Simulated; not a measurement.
# MnAu (Pm-3m): a series of runs

Aim: see how the results for MnAu move with the level of theory and the settings. Levels: PBEsol0, B3LYP. Tasks: single point, relaxation of cell and atoms.

Program: an electronic-structure code. These are calculated values, not measurements. Logs are shortened: lines on timing, memory, paths and dates and some standing lists are left out, and cuts for length are marked.

**1. The crystal as given**

It takes space group Pm-3m (No. 221, cubic). The conventional cell has a = 3.208 Å, b = 3.208 Å, c = 3.208 Å, α = 90.00°, β = 90.00°, γ = 90.00°. Around Au (site symmetry m-3m) lie 8 Mn at 2.78 Å. Mn (site symmetry m-3m) has 8 Au at 2.78 Å as nearest neighbours.

The cell comes from a database or a generator and needn't be the stable form of this composition.

**2. Single point, PBEsol0, collinear spin, ferromagnetic start**

input reads:

```
crystal:
  lattice:
    - [3.20775807, 0.0, 0.0]
    - [0.0, 3.20775807, 0.0]
    - [0.0, 0.0, 3.20775807]
  atoms:
    - { symbol: Au, position: [0.0, 0.0, 0.0] }
    - { symbol: Mn, position: [0.5, 0.5, 0.5], spin: 4.0 }
hamiltonian:
  xc: { exchange: pbesol, correlation: pbesol, exx: { coeff: 0.25 } }
  pseudopotentials: { kind: paw }
magnetization:
  spin_polarized: true
kpoints:
  mp_grid: { grid: [4, 4, 4] }
scf:
  occupations: { method: fermi_dirac, width: 0.05 }
output:
  forces: true
  stress: true
  eigenvalues: true
```

Potentials or basis: built-in PAW.

What it wrote:

```text
Warning: output.stress: scf.convergence.dr2_threshold = 1e-7 eV (the SCF's general default) is looser than the 2e-10 eV advised for a printed stress (1e-10 eV for each atom of the cell: 2). What an SCF threshold leaves in a stress goes as its square root, and in the free energy as the threshold itself, and one threshold admits the most on a small cell: of the crystals measured, under no hybrid functional and no lock of the moments, on runs that ended without the residual-converged pass, on stresses that held no estimate of that error, the worst erred by over 100 MPa in a component at 1e-7 eV an atom and by under 5 at 1e-10. Set scf.convergence.dr2_threshold to 2e-10 eV or tighter. The threshold is an SCF's pass mark: one that does not reach it within its budget of iterations ends unconverged, or closes short of it on a stop that the run arms, and scf.convergence.dr2_threshold's page says what that costs each kind of run
Warning: output.stress: scf.exx.energy_threshold = 1e-6 eV is looser than the 2e-8 eV advised for a stress under a hybrid functional (1e-8 eV for each atom of the cell: 2). Every SCF of the exchange loop can meet its threshold on dr2 while the loop round them stops early: no threshold on dr2 bounds what that leaves in the stress. Set scf.exx.energy_threshold to 2e-8 eV or tighter. The threshold is the loop's pass mark: a loop that does not reach it within its budget of cycles ends unconverged, and scf.exx.energy_threshold's page has the law
GPUs: using 1 of 1 available (devices: 1).
Engine: dft, x86_64-unknown-linux-gnu
Pseudopotentials: kind: paw
Pseudopotential: Au, paw, valence charge 19, recommended cutoff 420 eV (normal), Au.paw
Pseudopotential: Mn, paw, valence charge 15, recommended cutoff 420 eV (normal), Mn.paw
Functional definition: unnamed
  parameter a_1 = 0.25
  exchange = (1 - a_1)*pbe_x(mu = 0.12345679012345678) + a_1*exact_x
  correlation = pbe_c(beta = 0.046)
device memory: the entry about to start is reckoned to put 0.8 GiB on a device that reports 48.4 GiB free (of which the cap on the GPU budget leaves the run 18.0 GiB)
GPU FFT provider: cuFFT
GPU libraries: cuBLAS 13.8.2, cuFFT 12.4.0, cuSOLVER 12.3.4
Crystal: 2 atoms, lattice volume = 33.007 Å³
Basis set: ecut = 420 eV, 619 PW (Γ), exchange–correlation on 48×48×48 points (8 copies of the dense FFT grid, shifted against one another)
Bands: 23, of which v1, the nominal top of the filled ones, is band 17 counted from 1 (16 counted from 0)
Symmetry: 48 space group operations
Space group: Pm-3m (ITA 221), of the structure as read, at distance tolerance 3.2e-5 Å
Magnetic group: BNS 221.92 (UNI 1594), of the structure as read, at distance tolerance 3.2e-5 Å
k-points: 10 of 64
Non-local potential: Au, projectors of the file, l = 0: 3, l = 1: 2, l = 2: 2, l = 3: 1
Non-local potential: Mn, projectors of the file, l = 0: 3, l = 1: 2, l = 2: 3, l = 3: 1
PAW form: soft (Blöchl's): semilocal exchange-correlation on the pseudo side does not see the compensation charge
PAW frozen core: Au, regenerated for the run's functional, and the local potential with it (the file was generated under x = pbe(κ = 0.804, μ = 0.2195149727645171), c = pbe(β = 0.06672455060314922))
PAW frozen core: Mn, regenerated for the run's functional, and the local potential with it (the file was generated under x = pbe(κ = 0.804, μ = 0.2195149727645171), c = pbe(β = 0.06672455060314922))
PAW one-centre angular grid: Au, 590 points (default); XC on 64 Gauss nodes
PAW one-centre angular grid: Mn, 590 points (default); XC on 64 Gauss nodes
[... 92 lines left out ...]
SCF iter   2: F=-16924.199620 eV  HF=-16924.199620 eV  |F-HF|=8.00e-11  |Δ(HF+E_count)|=   1.23e-9  Δρ=1.12e-6 (↑1.12e-6 ↓7.93e-7)  dr2=5.07e-10  dr2_m=1.87e-10  M=4.531 μB ∫|m|=4.742 μB  ethr=1.52e-12 (applied; sched 1.05e-12)  ⟨swp⟩=4.5  Hψ=1256  notcnv=0
SCF 5 converged in 2 iterations: F = -16924.199620 eV  dr2 = 5.07e-10
  Residual-converged pass: ⟨swp⟩=1.5  Hψ=485  notcnv=0  max |occ|·‖R‖ = 2.4e-6 eV (tolerance 2.4e-6 eV)  dr2=5.07e-10  dr2_m=1.87e-10  dr2_onsite=1.43e-10  max |Δocc| = 6.4e-29
hybrid outer 4: dexx = +2.498e-9 eV, tail = 1.72e-9 eV, Δε = 1.86e-4 eV (about 4.27e-5 eV left of the loop's levels), ΔF = 1.18e-26 eV/Å (tail 5.43e-27)
this state was not tested for a lower state beside it, because the functional holds exact exchange (a hybrid, or Hartree-Fock), whose exchange loop this test does not read (fock_operator); the stability check (scf.self_checks: high) cannot read this state: a pseudopotential is PAW: the check reads norm-conserving sets alone
hybrid SCF converged: 4 outer / 23 inner (+16 warm-up), last move |dexx| = 2.50e-9 eV, tail = 1.72e-9 eV
Magnetization: 4.5313 μB (19.2656 up, 14.7344 down)
Absolute magnetization: 4.7435 μB (∫|ρ↑−ρ↓|, with the PAW one-centre terms)
Spin contamination: 0.1585 ħ² per cell (⟨S²⟩ above its minimum at these occupations)
Per-site moments (μB) at R_I (Å): [(0.0790134805278307, 1.1459249908484985), (4.382604452748434, 1.1459249908484985)]
Free energy (F): -16924.199620 eV
Frozen-core exchange: fock
Harris-Foulkes:  -16924.199620 eV  (|F-HF|=8.00e-11)
Internal energy: -16924.193122 eV  (E = F + TS)
E sigma→0 (E₀):  -16924.196371 eV
Entropy (-TS):   -0.006498 eV (-3.249 meV/atom)
Fermi energy:    17.110156 eV
--- Per-component energies (eV) ---
  E_band       = -587.622263
  E_kinetic    = 904.014694
  E_local      = -3716.320697  (includes V_loc(G=0)·N_el)
  E_nonlocal   = 330.926171
  E_hartree    = 1544.607830
  E_xc         = -260.793374
  E_vxc        = -321.718142  (∫ρ·V_xc dr)
  E_exx        = -151.416011  (= α·E_x^exact, valence–valence)
  E_paw        = -10815.649540  (= ΣΔE_a)
  E_vpaw       = -570.909287  (= ΣTr[D̂ρ^β])
  E_aug_tail   = 0.001428  (compensation charges beyond the density's cutoff)
  E_ewald      = -4757.807373
  E_core_change = -1.756251  (= ΣΔE_core)
  E_smearing   = -0.006498  (= −TS)
  E_closure    = 0.000000  (closes the sum)
  Σ components = -16924.199620   (vs F -16924.199620, Δ=3.64e-12)
--- Forces (eV/Å), atoms counted from 1 ---
  atom   1  Au    -0.00000000     0.00000000     0.00000000
  atom   2  Mn    -0.00000000    -0.00000000     0.00000000
  max |Σ_I F_I| component: 2.15e-27 eV/Å
--- Stress (GPa, compression-positive) ---
       -0.625286       0.000000       0.000000
        0.000000      -0.625286       0.000000
        0.000000       0.000000      -0.625286
  P = ⅓ Tr σ = -0.6253 GPa (-6.253 kbar)
--- Band table (eV; the first three rows and the last of 20) ---
  k-point 0 ↑: bands = ["-93.7642", "-70.7622", "-43.9003", "-43.9003", "-43.9003", "-38.2104", "-38.2104", "-38.2104", "6.3267", "8.9890", "8.9890", "10.9679", "10.9679", "10.9679", "12.4032", "12.4032", "13.4944", "13.4944", "13.4944", "24.3192", "24.3192", "24.3192", "30.3120"]
  k-point 1 ↑: bands = ["-93.7645", "-70.7616", "-43.9193", "-43.8987", "-43.8987", "-38.2252", "-38.2104", "-38.2104", "7.4611", "9.4249", "9.5769", "11.0002", "11.0002", "11.3102", "11.9138", "12.6063", "12.6561", "12.6561", "13.0949", "19.6375", "26.4549", "26.4549", "30.7432"]
  k-point 2 ↑: bands = ["-93.7640", "-70.7607", "-43.9344", "-43.8969", "-43.8969", "-38.2384", "-38.2103", "-38.2103", "9.1087", "10.2312", "10.4404", "11.0513", "11.2165", "11.2165", "11.7558", "11.7558", "12.1281", "12.2212", "13.9094", "14.0720", "30.2428", "30.4856", "30.4856"]
  k-point 9 ↓: bands = ["-93.6467", "-64.8678", "-43.7732", "-43.7732", "-43.7732", "-31.8719", "-31.8719", "-31.8719", "10.0796", "10.0796", "10.0796", "13.0720", "13.0720", "16.0980", "16.0980", "16.0980", "21.4267", "22.1307", "22.1307", "25.4392", "25.9713", "25.9713", "25.9713"]
```

It took 29 s on 1 × NVIDIA H100 80GB HBM3 with 2 threads of AMD EPYC 7R13 (Zen 3), shared host; peak memory 1.5 GiB.

What came out:

- Free energy: -16924.1996 eV
- Pressure: -0.6 GPa
- Band gap on the k mesh: none (metal or under the smearing width)
- Net moment: 4.53 μB per cell
- Absolute moment: 4.74 μB per cell
- Site moments: Au +0.08; Mn +4.38 μB

Caveat: the k mesh is coarse (spacing up to 0.49 Å⁻¹), so the values aren't converged, least of all with exact exchange; the magnetic or orbital state may not be the lowest; the PAW data sets come from PBE, with cores solved anew for the run's functional, which leaves a small shift of forces and pressure; the thresholds are loose for stress.

**3. Relaxation of cell and atoms, PBEsol0, collinear spin, ferromagnetic start**

Edit input of step 2 so:

```diff
@@ -21 +21,9 @@
   eigenvalues: true
+  write_density: true
+  write_potential: true
+  elf: true
+  volumetric_format: npy
+relax:
+  f_tol: 0.01
+  max_steps: 40
+  cell: { stress_tol: 0.05 }
```

Potentials or basis: built-in PAW.

It took 61 s on 1 × NVIDIA H100 80GB HBM3 with 2 threads of AMD EPYC 7R13 (Zen 3), shared host; peak memory 1.6 GiB.

The run converged. Its results:

```
Free energy                            : -16924.1999 eV
Relaxed volume                         : 16.43 Å³/atom
Relaxed cell                           : a = 3.203 Å, b = 3.203 Å, c = 3.203 Å, α = 90.00°, β = 90.00°, γ = 90.00°
Space group after relaxing (to 0.05 Å) : Pm-3m (No. 221)
Energy gained by relaxing              : 0.1 meV/atom
Ionic steps                            : 4
Pressure after relaxing                : 0.0 GPa
Band gap on the k mesh                 : none (metal or under the smearing width)
Net moment                             : 4.53 μB per cell
Absolute moment                        : 4.74 μB per cell
Site moments                           : Au +0.08; Mn +4.38 μB
```

Step by step:
| step | energy change (eV) | largest force (eV/Å) | volume (Å³) |
| --- | --- | --- | --- |
| 1 | 0.0000 | 0.0000 | 33.01 |
| 2 | -0.0004 | 0.0000 | 32.70 |
| 3 | -0.0005 | 0.0000 | 32.85 |
| 4 | -0.0003 | 0.0000 | 32.85 |

Final structure:
```xyz
2
Lattice="3.2028 0.0000 0.0000 0.0000 3.2028 0.0000 0.0000 0.0000 3.2028" Properties=species:S:1:pos:R:3 pbc="T T T"
Au    0.0000    0.0000    0.0000
Mn    1.6014    1.6014    1.6014
```

Levels at points of the mesh, in eV from the Fermi level:
Spin up:
| k point | band 17 | band 18 | band 19 | band 20 | band 21 | band 22 |
| --- | --- | --- | --- | --- | --- | --- |
| (0.00, 0.00, 0.00) | -3.62 | -3.62 | -3.62 | 7.22 | 7.22 | 7.22 |
| (0.00, 0.00, -0.50) | -5.00 | -4.89 | -3.20 | -3.05 | 13.15 | 13.41 |
| (0.00, -0.50, -0.50) | -3.33 | -3.33 | -1.44 | -1.44 | 2.89 | 5.96 |
| (-0.50, -0.50, -0.50) | -4.23 | -4.23 | 4.59 | 6.13 | 6.13 | 6.13 |
Spin down:
| k point | band 13 | band 14 | band 15 | band 16 | band 17 | band 18 |
| --- | --- | --- | --- | --- | --- | --- |
| (0.00, 0.00, 0.00) | -5.08 | -5.08 | 3.09 | 3.09 | 4.49 | 4.49 |
| (0.00, 0.00, -0.50) | -4.83 | -4.79 | -2.83 | 2.06 | 2.79 | 2.79 |
| (0.00, -0.50, -0.50) | -4.09 | -1.56 | -1.10 | -1.10 | 3.39 | 4.37 |
| (-0.50, -0.50, -0.50) | -4.05 | -1.04 | -1.04 | -1.04 | 4.34 | 5.02 |

Caveat: the k mesh is coarse (spacing up to 0.49 Å⁻¹), so the values aren't converged, least of all with exact exchange; the magnetic or orbital state may not be the lowest; the plane-wave basis is chosen anew once the cell has moved, so the energies of steps on either side of that aren't comparable; the PAW data sets come from PBE, with cores solved anew for the run's functional, which leaves a small shift of forces and pressure.

**4. Single point, B3LYP, collinear spin, ferromagnetic start**

Edit input of step 3 so:

```diff
@@ -9,3 +9,3 @@
 hamiltonian:
-  xc: { exchange: pbesol, correlation: pbesol, exx: { coeff: 0.25 } }
+  xc: b3lyp
   pseudopotentials: { kind: paw }
@@ -21,9 +21 @@
   eigenvalues: true
-  write_density: true
-  write_potential: true
-  elf: true
-  volumetric_format: npy
-relax:
-  f_tol: 0.01
-  max_steps: 40
-  cell: { stress_tol: 0.05 }
```

It took 10 s on 1 × NVIDIA H100 80GB HBM3 with 2 threads of AMD EPYC 7R13 (Zen 3), shared host; peak memory 1.5 GiB.

The run converged. Its results:

| Quantity | Value |
| --- | --- |
| Free energy | -17069.0366 eV |
| Pressure | 9.5 GPa |
| Band gap on the k mesh | none (metal or under the smearing width) |
| Net moment | 4.53 μB per cell |
| Absolute moment | 4.70 μB per cell |
| Site moments | Au +0.11; Mn +4.34 μB |

Levels at points of the mesh, in eV from the Fermi level:
Spin up:
| k point | band 15 | band 16 | band 17 | band 18 | band 19 | band 20 | band 21 | band 22 | band 23 |
| --- | --- | --- | --- | --- | --- | --- | --- | --- | --- |
| (0.00, 0.00, 0.00) | -4.51 | -4.51 | -3.49 | -3.49 | -3.49 | 6.97 | 6.97 | 6.97 | 12.60 |
| (0.00, 0.00, -0.50) | -5.06 | -5.06 | -4.98 | -4.61 | -3.09 | -3.01 | 13.02 | 13.02 | 13.10 |
| (0.00, -0.50, -0.50) | -4.38 | -4.28 | -3.21 | -3.21 | -1.24 | -1.24 | 2.49 | 5.66 | 13.88 |
| (-0.50, -0.50, -0.50) | -4.36 | -4.36 | -4.22 | -4.22 | 3.97 | 5.92 | 5.92 | 5.92 | 6.17 |
Spin down:
| k point | band 11 | band 12 | band 13 | band 14 | band 15 | band 16 | band 17 | band 18 | band 19 | band 20 |
| --- | --- | --- | --- | --- | --- | --- | --- | --- | --- | --- |
| (0.00, 0.00, 0.00) | -7.22 | -5.07 | -5.07 | -5.07 | 2.28 | 2.28 | 3.48 | 3.48 | 3.48 | 7.44 |
| (0.00, 0.00, -0.50) | -5.69 | -5.69 | -4.81 | -4.68 | -2.89 | 1.33 | 1.93 | 1.93 | 3.00 | 4.07 |
| (0.00, -0.50, -0.50) | -5.93 | -5.93 | -4.08 | -1.83 | -0.98 | -0.98 | 2.59 | 3.41 | 3.41 | 3.91 |
| (-0.50, -0.50, -0.50) | -6.93 | -4.05 | -4.05 | -1.32 | -1.32 | -1.32 | 3.77 | 3.97 | 3.97 | 7.71 |

Caveat: the k mesh is coarse (spacing up to 0.49 Å⁻¹), so the values aren't converged, least of all with exact exchange; the magnetic or orbital state may not be the lowest; the PAW data sets come from PBE, with cores solved anew for the run's functional, which leaves a small shift of forces and pressure; the thresholds are loose for stress. The run has no spin-orbit coupling, so splittings on Au are missing.

**5. The runs side by side**

| task | level | cell | gap on the mesh (eV) | pressure (GPa) | moment (μB) |
| --- | --- | --- | --- | --- | --- |
| single point | PBEsol0 | as given | none | -0.6 | 4.53 |
| relaxation of cell and atoms | PBEsol0 | relaxed | none | 0.0 | 4.53 |
| single point | B3LYP | as given | none | 9.5 | 4.53 |

Alike in all rows: potentials or basis built-in PAW; spin collinear, ferromagnetic start; k mesh 4 × 4 × 4; cutoff (eV) 420; smearing fermi-dirac 0.05 eV; the mesh is coarse, so values aren't converged.

Caveats: all runs use coarse meshes; the magnetic or orbital state may not be the lowest; the PAW data sets come from PBE, with cores solved anew for the run's functional, which leaves a small shift of forces and pressure; the thresholds are loose for stress (some runs); the plane-wave basis is chosen anew once the cell has moved, so the energies of steps on either side of that aren't comparable (some runs).

Total energies depend on the potentials used, so only differences within one code and one set of settings carry meaning.
